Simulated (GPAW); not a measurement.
Crystal: TePb.

```xyz
2
Lattice="4.0023 0.0000 0.0000 0.0000 4.0023 0.0000 0.0000 0.0000 4.0023" Properties=species:S:1:pos:R:3 pbc="T T T"
Pb    0.0000    0.0000    0.0000
Te    2.0011    2.0011    2.0011
```

Measurements of this composition are mostly on another form, of space group No. 225.

| Quantity | Value |
| --- | --- |
| Program | GPAW 26.7.0 |
| Task | relaxation of cell and atoms |
| Functional | BLYP |
| Potentials or basis | PAW data sets generated in the run's folder for this functional |
| Cutoff | 600 eV |
| Basis | pw |
| k mesh | 7 × 7 × 7 |
| Occupations | fermi-dirac, width 0.05 eV |
| Spin | no spin polarisation |

At the start: pressure 3.5 GPa; volume 32.05 Å³/atom.

**Question.** Where does the relaxation end?

**Answer.** Over 4 steps the energy falls by 29.6 meV/atom and the volume is 34.88 Å³/atom (+8.8 %); space group Pm-3m (No. 221, to 0.05 Å).

Step by step:
```
step  energy change (eV)  largest force (eV/Å)  pressure (GPa)  volume (Å³)
   1              0.0000                0.0000            3.48        64.11
   2             -0.0193                0.0000            2.78        65.07
   3             -0.0588                0.0000            0.21        69.36
   4             -0.0591                0.0000            0.02        69.75
```

Final structure:
```xyz
2
Lattice="4.1164 0.0000 0.0000 0.0000 4.1164 0.0000 0.0000 0.0000 4.1164" Properties=species:S:1:pos:R:3 pbc="T T T"
Pb    0.0000    0.0000    0.0000
Te    2.0582    2.0582    2.0582
```

Caveat: the real-space grid changes only in steps as the cell moves.

The BLYP cell relaxation behind this (2 atoms in its input) took 94 s of wall time on one thread of Arm Neoverse N1. The host was shared, so the time is rough.
